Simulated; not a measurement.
Strain response of TiZn

Method: DFT PBE, scalar-relativistic, plane waves, PAW. Settings: 420 eV cutoff, 14×14×14 k-mesh, Gaussian smearing of 0.10 eV, no spin polarisation.

The relaxed crystal:

```
CELL_PARAMETERS angstrom
3.14539 0.00000 0.00000
0.00000 3.14539 0.00000
0.00000 0.00000 3.14539
ATOMIC_POSITIONS crystal
Ti 0.50000 0.50000 0.50000
Zn 0.00000 0.00000 0.00000
```

Deformation: biaxial strain in the a-b plane, with the length and tilt of c and the atoms relaxed, all within the symmetry that the strain leaves. Energies are extrapolated to zero smearing. Stress is positive in compression, on the Cartesian axes of the cell above.

| strain (%) | ΔE (meV/atom) | a (Å) | b (Å) | c (Å) | σxx (GPa) | σyy (GPa) | σzz (GPa) |
| --- | --- | --- | --- | --- | --- | --- | --- |
| -3.0 | 6.8 | 3.051 | 3.051 | 3.316 | 1.58 | 1.58 | 0.02 |
| -1.5 | 1.9 | 3.098 | 3.098 | 3.220 | 1.20 | 1.20 | 0.01 |
| +0.0 | 0.0 | 3.145 | 3.145 | 3.145 | -0.02 | -0.02 | -0.02 |
| +1.5 | 2.1 | 3.193 | 3.193 | 3.079 | -1.38 | -1.38 | 0.00 |
| +3.0 | 8.4 | 3.240 | 3.240 | 3.016 | -2.63 | -2.63 | -0.01 |
| +4.5 | 17.8 | 3.287 | 3.287 | 2.955 | -3.68 | -3.68 | -0.02 |

1 further run of this set didn't finish or converge.

Wall-clock times with 2 atoms in the input, where recorded: PBE single point, 3.5 s; PBE cell relaxation (5 runs), 85 s to 1.7 min each. They ran on one thread (processor not recorded). Each time covers all that its run computed. The program was a development build.
